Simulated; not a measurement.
## One structure, 3 elements: WS2, WSe2, Te2W

Plane-wave DFT with scalar-relativistic PAW potentials, cutoff 420 eV, Γ-centred meshes chosen by cell and gap, Gaussian smearing with energies taken to zero width. Every cell was relaxed (cell and atoms) in a run of its own, within the symmetry of its start. Functional: PBEsol.

All members share space group P-3m1 and the same sites; only the element on one set of sites changes (S, Se, Te). Members needn't be the stable form of their composition. Energies over the elements, where given, are against the elements' standard states in the same functional (H₂, N₂, O₂ and halogens uncorrected, Hg as a solid). The first member:

Space group P-3m1 (No. 164). a = 3.146 Å, b = 3.146 Å, c = 23.567 Å, α = 90.00°, β = 90.00°, γ = 120.00°
| atom | site | symmetry | x | y | z |
| --- | --- | --- | --- | --- | --- |
| W | 2d | 3m. | 0.3333 | 0.6667 | 0.6346 |
| S | 2d | 3m. | 0.3333 | 0.6667 | 0.2989 |
| S | 2d | 3m. | 0.6667 | 0.3333 | 0.5680 |

| compound | V (Å³/atom) | a (Å) | c (Å) | gap on mesh (eV) | energy over elements (eV/atom) |
| --- | --- | --- | --- | --- | --- |
| WS2 | 33.66 | 3.146 | 23.567 | 1.52 | -0.905 |
| Te2W | 43.01 | 3.496 | 24.383 | 1.09 | -0.076 |

Q: Predict the member with Se.

A: V (Å³/atom) 37.03, a (Å) 3.271, c (Å) 23.983, gap on mesh (eV) 1.42, energy over elements (eV/atom) -0.588. Interpolating linearly in period between S and Te would give 38.34 Å³/atom (3.5 % too large) and a gap of 1.31 eV, with -0.491 eV/atom over the elements. Over the whole series the volume grows at each step down the group; the gap narrows; binding against the elements weakens. The p levels of the anion rise down the group and lift the valence band, the usual cause of such narrowing. Less electronegative, larger anions gain less from charge transfer and lattice energy, in line with the weaker binding.

Spin-orbit coupling is left out, which matters for the bands of heavy elements. Each cell of Te2W, WS2, WSe2 holds layers, and where no dispersion correction was added their binding is poorly described.

Run times: 7 timed runs behind this needed 3.1 to 75 s of wall time each (median 6.6 s), on 1 to 8 threads of various AMD EPYC, Arm Neoverse and Intel Xeon processors (where recorded). Launch command of the longest: `dft run input.yaml --threads 1 --pin off --max-ram 2560MiB --backend cpu --events-out ev --progress --plain --runs-dir out`. Some hosts were shared, and the program was a development build.
